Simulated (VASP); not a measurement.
Crystal: GaAs.

```
As Ga
1.0
     3.99359    0.00000    0.00000
    -1.99680    3.45855    0.00000
     0.00000    0.00000    6.58611
As Ga
2 2
Direct
  0.66667 0.33333 0.87402
  0.33333 0.66667 0.37402
  0.66667 0.33333 0.49998
  0.33333 0.66667 0.99998
```

Measurements of this composition are mostly on another form, of space group No. 216.

| Property | Result |
| --- | --- |
| Program | VASP 6.6.1 |
| Task | relaxation of cell and atoms |
| Functional | PBE |
| Potentials or basis | VASP PAW PBE potentials, release 64 (As, Ga_d) |
| Cutoff | 600 eV |
| k mesh | 8 × 8 × 4 |
| Occupations | fermi-dirac, width 0.05 eV |
| Spin | no spin polarisation |

At the start: pressure 2.9 GPa; volume 22.74 Å³/atom.

Task: Where does the relaxation end?

Result: Over 5 steps the energy falls by 8.9 meV/atom and the volume is 23.74 Å³/atom (+4.4 %); space group P6_3mc (No. 186, to 0.05 Å).

Step by step:
```tsv
step	energy change (eV)	largest force (eV/Å)	pressure (GPa)	volume (Å³)
1	0.0000	0.0149	2.89	90.97
2	-0.0315	0.0176	-0.85	96.48
3	-0.0354	0.0102	-0.02	95.05
4	-0.0354	0.0100	0.10	94.97
5	-0.0354	0.0014	0.04	94.98
```

Final structure:
```
As Ga
1.0
     4.05201    0.00000    0.00000
    -2.02600    3.50914    0.00000
     0.00000    0.00000    6.67946
As Ga
2 2
Cartesian
  2.0260 1.1697 5.8379
  0.0000 2.3394 2.4982
  2.0260 1.1697 3.3397
  0.0000 2.3394 6.6794
```

Time and hardware: the PBE cell relaxation behind this (4 atoms in its input) needed 2.4 min of wall time on one MPI rank of AMD EPYC 9R45 (Zen 5). The command was `mpirun -np 1 vasp_std > vasp.out`. The host was shared with other jobs, which can slow a run.
